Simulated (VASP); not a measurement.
# ZrS₂: relaxation of the cell

ZrS₂, P-3m1 (no. 164), 3 atoms in the cell. PBEsol; PAW potentials Zr_sv_GW, S_GW (PBE set).

What the run is for: choice of potentials; Relaxation passes: 2.

## Input

INCAR.step1:
```
SYSTEM = ZrS2
  ALGO = Normal
  EDIFF = 1E-7
  EDIFFG = -0.005
  EFERMI = MIDGAP
  ENCUT = 610
  GGA = PS
  GGA_COMPAT = .FALSE.
  IBRION = 2
  ISIF = 3
  ISMEAR = 0
  LASPH = .TRUE.
  LCHARG = .FALSE.
  LREAL = .FALSE.
  LWAVE = .FALSE.
  NELM = 120
  NELMIN = 4
  NSW = 60
  PREC = Accurate
  SIGMA = 0.03
```

INCAR.step3, as INCAR.step1 but for:
```
- EDIFFG = -0.005
- IBRION = 2
- ISIF = 3
- NELMIN = 4
- NSW = 60
+ ISIF = 2
```

KPOINTS:
```
k-points
0
Gamma
  7 7 4
```

POSCAR.step1:
```
ZrS2
1.0
    3.6913825498      0.0000000000      0.0000000000
   -1.8456912749      3.1968310632      0.0000000000
    0.0000000000      0.0000000000      6.0410770100
Zr S
1 2
Direct
    0.0000000000      0.0000000000      0.0000000000
    0.3333333333      0.6666666667      0.2379099700
    0.6666666667      0.3333333333      0.7620900300
```

Commands (each step's output is kept before the next begins):
```
cat potpaw_PBE.64/Zr_sv_GW/POTCAR potpaw_PBE.64/S_GW/POTCAR > POTCAR
cp INCAR.step1 INCAR
cp POSCAR.step1 POSCAR
mpirun -np 1 vasp_std > vasp.out
cp CONTCAR POSCAR
mpirun -np 1 vasp_std > vasp.out
cp CONTCAR POSCAR
cp INCAR.step3 INCAR
mpirun -np 1 vasp_std > vasp.out
```

## Result

- Volume (A^3): 66.860
- Pressure left (GPa): 0.01
- Ionic steps: 20
- SCF steps in all: 183

Ionic steps (each pass sets up its plane waves anew for its first cell):

| Pass | Step | Energy (eV) | Largest force (eV/A) | Volume (A^3/atom) | Pressure (GPa) | SCF steps |
|---|---|---|---|---|---|---|
| 1 | 1 | -24.30094 | 0.1457 | 23.7630 | -2.55 | 16 |
| 1 | 2 | -24.29614 | 0.5635 | 22.4847 | 3.29 | 10 |
| 1 | 3 | -24.31798 | 0.1736 | 23.1513 | 0.03 | 10 |
| 1 | 4 | -24.32122 | 0.0981 | 23.0911 | -0.04 | 8 |
| 1 | 5 | -24.32211 | 0.0336 | 23.0402 | -0.09 | 8 |
| 1 | 6 | -24.32245 | 0.0400 | 22.9891 | -0.03 | 9 |
| 1 | 7 | -24.32330 | 0.0591 | 22.8361 | 0.17 | 9 |
| 1 | 8 | -24.32412 | 0.0979 | 22.5313 | 0.58 | 9 |
| 1 | 9 | -24.32421 | 0.0951 | 22.5256 | 0.57 | 5 |
| 1 | 10 | -24.32446 | 0.0875 | 22.5085 | 0.53 | 8 |
| 1 | 11 | -24.32491 | 0.0722 | 22.4743 | 0.44 | 8 |
| 1 | 12 | -24.32557 | 0.0416 | 22.4057 | 0.27 | 8 |
| 1 | 13 | -24.32593 | 0.0194 | 22.2681 | -0.05 | 10 |
| 1 | 14 | -24.32597 | 0.0057 | 22.2986 | 0.02 | 8 |
| 1 | 15 | -24.32597 | 0.0079 | 22.2939 | 0.01 | 5 |
| 1 | 16 | -24.32597 | 0.0068 | 22.2945 | 0.01 | 4 |
| 1 | 17 | -24.32598 | 0.0045 | 22.2961 | 0.01 | 5 |
| 2 | 18 | -24.32325 | 0.0041 | 22.2961 | -0.04 | 15 |
| 2 | 19 | -24.32325 | 0.0083 | 22.2799 | 0.04 | 7 |
| 2 | 20 | -24.32326 | 0.0031 | 22.2866 | 0.01 | 6 |

The volume after each pass is 22.2961, 22.2866 A^3/atom.

Limits: The layers (or molecules) are held by dispersion, which PBEsol lacks or has only in part, so their distance isn't the crystal's.

VASP 6.6.1 took 306 s on 1 core (Intel Xeon 6975P-C (Granite Rapids)), a shared host.
